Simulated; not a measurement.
The system is BiTeBr.

```xyz
3
Lattice="4.3096 0.0000 0.0000 -2.1548 3.7322 0.0000 0.0000 0.0000 6.8078" Properties=species:S:1:pos:R:3 pbc="T T T"
Bi    0.0000    0.0000    0.0419
Te    0.0000    2.4882    1.7764
Br    2.1548    1.2441    4.9896
```

The cell is a database's computed one.

Base run:

| Item | Value |
| --- | --- |
| Program | unnamed code |
| Functional | r2SCAN |
| Potentials or basis | all-electron LAPW, scalar-relativistic |
| Cutoff | 194 eV (chosen from the basis error) |
| Basis error allowed | 0.002 eV/atom |
| k mesh | 7 × 7 × 4 |
| Occupations | fermi-dirac, width 0.05 eV |
| Spin | no spin polarisation |

Its results: band gap on the k mesh 1.57 eV, direct; pressure 0.1 GPa; largest force 0.046 eV/Å.

Question: The run is repeated on the same cell with these changes: functional from r2SCAN to LDA. What comes out?

Answer: Band gap on the k mesh 1.15 eV, direct; pressure -2.2 GPa; largest force 0.178 eV/Å.

r2SCAN gives the wider gap, since meta-GGAs in the generalised Kohn-Sham scheme recover part of the derivative discontinuity.

Caveats: spin-orbit coupling is left out, which as a rule narrows the gap of such compounds by several tenths of an eV.

A k mesh can miss the band edges.

Wall-clock times with 3 atoms in the input: LDA band structure, 23 s; r2SCAN band structure, 28 s. They ran on 2 threads of Intel Xeon Platinum 8375C (Ice Lake). The times give a sense of scale, and aren't a controlled comparison. The hosts were shared, so the times are rough. The program was a development build.
